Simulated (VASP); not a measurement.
# TiSe (P6_3/mmc) in VASP: further runs, part 2 of 3

VASP 6.6.1. Earlier steps stand in the parts before.

## Step 4: Single point, PBE

The input, INCAR:

```
PREC     = Accurate       # precision mode
ENCUT    = 500            # plane-wave cutoff, eV
EDIFF    = 1E-6           # SCF threshold, eV
ISMEAR   = 0              # smearing method
SIGMA    = 0.05           # smearing width, eV
LREAL    = F              # projectors in reciprocal space
LASPH    = T              # aspherical terms in the spheres
NELM     = 100            # most SCF steps
ALGO     = Normal         # electronic algorithm
ISIF     = 2              # what is computed and relaxed
LWAVE    = F              # write WAVECAR
LCHARG   = F              # write CHGCAR
GGA      = PE             # functional
ADDGRID  = F
```

The input, KPOINTS:

```
Automatic mesh
0
Gamma
  8 8 4
```

The input, POSCAR:

```
TiSe
1.0
    3.5590000000      0.0000000000      0.0000000000
   -1.7795000000      3.0821844121      0.0000000000
    0.0000000000      0.0000000000      6.2200000000
Se Ti
2 2
Direct
    0.6666666667      0.3333333333      0.7500000000
    0.3333333333      0.6666666667      0.2500000000
    0.0000000000      0.0000000000      0.5000000000
    0.0000000000      0.0000000000      0.0000000000
```

Potentials or basis: VASP PAW PBE potentials, release 64 (Se, Ti_sv).

Launch:

```
> cat potpaw_PBE.64/Se/POTCAR potpaw_PBE.64/Ti_sv/POTCAR > POTCAR
> mpirun -np 1 vasp_std > vasp.out
```

OUTCAR:

```text
PREC = Accurate
   ENCUT = 500
   EDIFF = 1E-6
   ISMEAR = 0
   LREAL = F
   LASPH = T
   NELM = 100
   ISIF = 2
   GGA = PE

 Found     30 irreducible k-points:

 Following reciprocal coordinates:
            Coordinates               Weight
  0.000000  0.000000  0.000000      1.000000
  0.125000 -0.000000  0.000000      6.000000
  0.250000 -0.000000  0.000000      6.000000
  0.375000 -0.000000  0.000000      6.000000
  0.500000 -0.000000  0.000000      3.000000
  0.125000  0.125000  0.000000      6.000000
   k-points           NKPTS =     30   k-points in BZ     NKDIM =     30   number of bands    NBANDS=     22
   number of dos      NEDOS =    301   number of ions     NIONS =      4
   total plane-waves  NPLWV =  37632
   dimension x,y,z NGX =    28 NGY =   28 NGZ =   48
   dimension x,y,z NGXF=    56 NGYF=   56 NGZF=   96
   ions per type =               2   2
   NGX,Y,Z   is equivalent  to a cutoff of  13.08, 13.08, 12.83 a.u.
   NGXF,Y,Z  is equivalent  to a cutoff of  26.16, 26.16, 25.66 a.u.
 SYSTEM =  unknown system
   PREC   = accura    normal or accurate (medium, high low for compatibility)
   ISTART =      0    job   : 0-new  1-cont  2-samecut
   ICHARG =      2    charge: 1-file 2-atom 10-const
   ISPIN  =      1    spin polarized calculation?
   LNONCOLLINEAR =      F non collinear calculations
   LSORBIT =      F    spin-orbit coupling
   LASPH  =      T    aspherical Exc in radial PAW
   ENCUT  =  500.0 eV  36.75 Ry    6.06 a.u.   6.49  6.49 11.34*2*pi/ulx,y,z
   NELM   =    100;   NELMIN=  2; NELMDL= -5     # of ELM steps
   EDIFF  = 0.1E-05   stopping-criterion for ELM
[... 18 lines left out ...]
     AMIX     =   0.40;   BMIX     =  1.00
     AMIX_MAG =   1.60;   BMIX_MAG =  1.00
  volume/ion in A,a.u.               =      17.06       115.11
  Fermi-wavevector in a.u.,A,eV,Ry     =   1.322868  2.499859 23.809937  1.749981
  Thomas-Fermi vector in A             =   2.452518
   LORBIT       =      0    0 simple, 1 ext, 2 COOP (PROOUT), +10 PAW based schemes
   GGA     = PE    functional components
[... 5 lines left out ...]
 non-spin polarized calculation
 Gauss-broadening in eV      SIGMA  =   0.05
  energy-cutoff  :      500.00
  volume of cell :       68.23
 maximum number of plane-waves:      1786
 NGX is ok and might be reduce to    28
   NGX = 13   NGY = 13   NGZ = 23

 number of electron      35.9999994 magnetization

 Free energy of the ion-electron system (eV)
  ---------------------------------------------------
  ext. energy  EPLUGINS =         0.00000000
  ---------------------------------------------------
  free energy    TOTEN  =       -26.80707718 eV

  energy without entropy =      -26.80429195  energy(sigma->0) =      -26.80568456

 E-fermi :   8.8368     XC(G=0): -11.3261

 val. band max:        8.8053330035   @ k =   0.1250   0.1250   0.5000
 cond. band min:       8.8387475205   @ k =   0.1250   0.1250   0.2500
 fundamental gap:      0.0334145170
 Fermi energy:         8.8367966230

 k-point     1 :       0.0000    0.0000    0.0000
  band No.  band energies     occupation
      1     -48.5570      2.00000
      2     -48.5365      2.00000
      3     -24.9382      2.00000
      4     -24.8649      2.00000
      5     -24.8649      2.00000
      6     -24.8409      2.00000
[... 14 lines left out ...]
     21       8.4147      2.00000
     22      10.0094      0.00000

 k-point     2 :       0.1250   -0.0000    0.0000
  band No.  band energies     occupation
      1     -48.5559      2.00000
      2     -48.5355      2.00000
      3     -24.9339      2.00000
      4     -24.8795      2.00000
      5     -24.8682      2.00000
      6     -24.8530      2.00000
[... 14 lines left out ...]
     21       9.0574      0.00000
     22       9.9810      0.00000

 k-point     3 :       0.2500   -0.0000    0.0000
  band No.  band energies     occupation
      1     -48.5532      2.00000
      2     -48.5330      2.00000
      3     -24.9241      2.00000
      4     -24.9140      2.00000
      5     -24.8822      2.00000
      6     -24.8761      2.00000
[... 14 lines left out ...]
     21       9.7458      0.00000
     22       9.9375      0.00000

 k-point     4 :       0.3750   -0.0000    0.0000
  band No.  band energies     occupation
      1     -48.5505      2.00000
      2     -48.5305      2.00000
      3     -24.9497      2.00000
      4     -24.9127      2.00000
      5     -24.9113      2.00000
      6     -24.8840      2.00000
[... 14 lines left out ...]
     21       9.9203      0.00000
     22      10.0478      0.00000

 k-point     5 :       0.5000   -0.0000    0.0000
  band No.  band energies     occupation
      1     -48.5493      2.00000
      2     -48.5294      2.00000
      3     -24.9639      2.00000
      4     -24.9232      2.00000
      5     -24.9084      2.00000
      6     -24.8872      2.00000
[... 14 lines left out ...]
     21      10.1172      0.00000
     22      10.2416      0.00000

 k-point     6 :       0.1250    0.1250    0.0000
  band No.  band energies     occupation
      1     -48.5540      2.00000
      2     -48.5337      2.00000
      3     -24.9266      2.00000
      4     -24.9027      2.00000
      5     -24.8754      2.00000
      6     -24.8723      2.00000
[... 14 lines left out ...]
     21       9.3826      0.00000
     22       9.8938      0.00000

 [... further k-points ...]

------------------------ aborting loop because EDIFF is reached ----------------------------------------

  FORCE on cell =-STRESS in cart. coord.  units (eV):
  Direction    XX          YY          ZZ          XY          YZ          ZX
  --------------------------------------------------------------------------------------
  -------------------------------------------------------------------------------------
  Total        0.5755726      0.5755726      4.7996988      0.0000000      0.0000000      0.0000000
  in kB       13.5155482     13.5155482    112.7061387      0.0000000      0.0000000      0.0000000
  external PRESSURE =      46.5790784 kB  Pullay stress =       0.0000000 kB

 VOLUME and BASIS-vectors are now :
 -----------------------------------------------------------------------------
  energy-cutoff  :      500.00
  volume of cell :       68.23
      direct lattice vectors                 reciprocal lattice vectors
     3.559000000  0.000000000  0.000000000     0.280977803  0.162222610  0.000000000
    -1.779500000  3.082184412  0.000000000     0.000000000  0.324445220  0.000000000
     0.000000000  0.000000000  6.220000000     0.000000000  0.000000000  0.160771704

 POSITION                                       TOTAL-FORCE (eV/Angst)
 -----------------------------------------------------------------------------------
      1.77950      1.02739      4.66500        -0.000000     -0.000000      0.000000
     -0.00000      2.05479      1.55500         0.000000      0.000000      0.000000
      0.00000      0.00000      3.11000        -0.000000      0.000000      0.000000
      0.00000      0.00000      0.00000        -0.000000      0.000000      0.000000
 -----------------------------------------------------------------------------------
    total drift:                               -0.000000      0.000000     -0.000000

  FREE ENERGIE OF THE ION-ELECTRON SYSTEM (eV)
  ---------------------------------------------------
  free  energy   TOTEN  =       -26.8070771753 eV

  energy  without entropy=      -26.8042919533  energy(sigma->0) =      -26.80568456
```

OSZICAR:

```text
N       E                     dE             d eps       ncg     rms          rms(c)
DAV:   1     0.399888134224E+03    0.39989E+03   -0.17778E+04  1320   0.176E+03
DAV:   2     0.215985547661E+02   -0.37829E+03   -0.37344E+03  1326   0.498E+02
DAV:   3    -0.262776672381E+02   -0.47876E+02   -0.47306E+02  2338   0.152E+02
DAV:   4    -0.292882368107E+02   -0.30106E+01   -0.29702E+01  1886   0.320E+01
DAV:   5    -0.294343333646E+02   -0.14610E+00   -0.14598E+00  1862   0.629E+00    0.146E+01
DAV:   6    -0.268516929261E+02    0.25826E+01   -0.20624E+01  1736   0.384E+01    0.430E+00
DAV:   7    -0.268143358797E+02    0.37357E-01   -0.13612E+00  1818   0.101E+01    0.301E+00
DAV:   8    -0.268062603766E+02    0.80755E-02   -0.89149E-02  1832   0.224E+00    0.377E-01
DAV:   9    -0.268065963931E+02   -0.33602E-03   -0.81460E-03  2038   0.601E-01    0.243E-01
DAV:  10    -0.268070910630E+02   -0.49467E-03   -0.13002E-03  1846   0.339E-01    0.327E-02
DAV:  11    -0.268070762385E+02    0.14825E-04   -0.20827E-04  2108   0.124E-01    0.291E-02
DAV:  12    -0.268070766258E+02   -0.38731E-06   -0.25775E-05  1670   0.429E-02    0.380E-03
DAV:  13    -0.268070771753E+02   -0.54942E-06   -0.63723E-07  1160   0.730E-03
   1 F= -.26807077E+02 E0= -.26805685E+02  d E =-.278522E-02
```

stdout:

```text
POSCAR found type information on POSCAR SeTi
 POSCAR found :  2 types and       4 ions
 scaLAPACK will be used
 LDA part: xc-table for (Slater+PW92), standard interpolation
 POSCAR, INCAR and KPOINTS ok, starting setup
 FFT: planning ... GRIDC
 FFT: planning ... GRID_SOFT
 FFT: planning ... GRID
 WAVECAR not read
 entering main loop
```

Run time: 51 s. Hardware: 1 thread of AMD EPYC 7R43 (Zen 3), shared host; peak memory 0.17 GiB.

These settings aren't checked as converged: the numbers below hold their error.

Results:

| Property | Result |
| --- | --- |
| Free energy | -26.8071 eV |
| Pressure | 4.7 GPa |
| Band gap on the k mesh | none (metal or under the smearing width) |

## Step 5: Relaxation of cell and atoms, r2SCAN

The input, INCAR:

```
SYSTEM = TiSe
ALGO = Normal
EDIFF = 1E-7
EDIFFG = -0.01
ENCUT = 600
IBRION = 2
ISIF = 3
ISMEAR = -1
KPAR = 2
LASPH = .TRUE.
LCHARG = .FALSE.
LMIXTAU = .TRUE.
LREAL = .FALSE.
LWAVE = .FALSE.
METAGGA = R2SCAN
NELM = 60
NSW = 40
PREC = Accurate
SIGMA = 0.05
```

The input, KPOINTS:

```
k-points
0
G
  8 8 4
  0 0 0
```

POSCAR is that of step 4.

Launch:

```
> cat potpaw_PBE.64/Se/POTCAR potpaw_PBE.64/Ti_sv/POTCAR > POTCAR
> mpirun -np 2 vasp_std > vasp.out
```

It took 8.5 min on 2 MPI ranks of Intel Xeon Platinum 8488C (Sapphire Rapids), shared host; peak memory 0.23 GiB.

It converged, with:

```yaml
Free_energy: -59.4081 eV
Relaxed_volume: 17.22 Å³/atom
Relaxed_cell: a = 3.435 Å, b = 3.435 Å, c = 6.743 Å, α = 90.00°, β = 90.00°, γ = 120.00°
Space_group_after_relaxing_to_0.05_Å: P6_3/mmc (No. 194)
Energy_gained_by_relaxing: 45.6 meV/atom
Ionic_steps: 8
Pressure_after_relaxing: 0.0 GPa
Band_gap_on_the_k_mesh: none (metal or under the smearing width)
```

Stress tensor (GPa, compression positive):
```
-0.09  0.00  0.00
 0.00 -0.09  0.00
 0.00  0.00  0.05
```

The path:
```tsv
step	energy change (eV)	largest force (eV/Å)	pressure (GPa)	volume (Å³)
1	0.0000	0.0000	4.13	68.23
2	-0.0714	0.0000	-4.14	72.62
3	-0.0794	0.0000	-2.31	71.50
4	-0.1469	0.0000	-1.68	70.47
5	-0.1816	0.0000	-0.62	69.17
6	-0.1816	0.0000	-0.69	69.23
7	-0.1811	0.0000	0.81	68.45
8	-0.1825	0.0000	-0.04	68.89
```

Final structure:
```
Se Ti
1.0
     3.43470    0.00000    0.00000
    -1.71735    2.97454    0.00000
     0.00000    0.00000    6.74302
Se Ti
2 2
Cartesian
  1.7173 0.9915 5.0573
  0.0000 1.9830 1.6858
  0.0000 0.0000 3.3715
  0.0000 0.0000 0.0000
```

Levels at points of the mesh, in eV from the Fermi level:
```csv
k point,band 16,band 17,band 18,band 19,band 20,band 21
"(0.00, 0.00, 0.00)",-1.33,-1.33,-0.21,-0.21,-0.04,-0.04
"(0.50, 0.00, 0.00)",-3.06,-1.83,-0.84,0.63,1.55,1.68
"(0.00, 0.00, 0.50)",-2.88,0.01,0.01,0.33,0.33,0.33
"(0.50, 0.00, 0.50)",-3.76,-1.19,-1.19,1.61,1.61,1.63
```

Caveat: the PAW data sets were made with another functional, which shifts forces and pressure a little. Zero-point motion and thermal expansion aren't in these numbers.

(Part 2 of 3 ends here.)
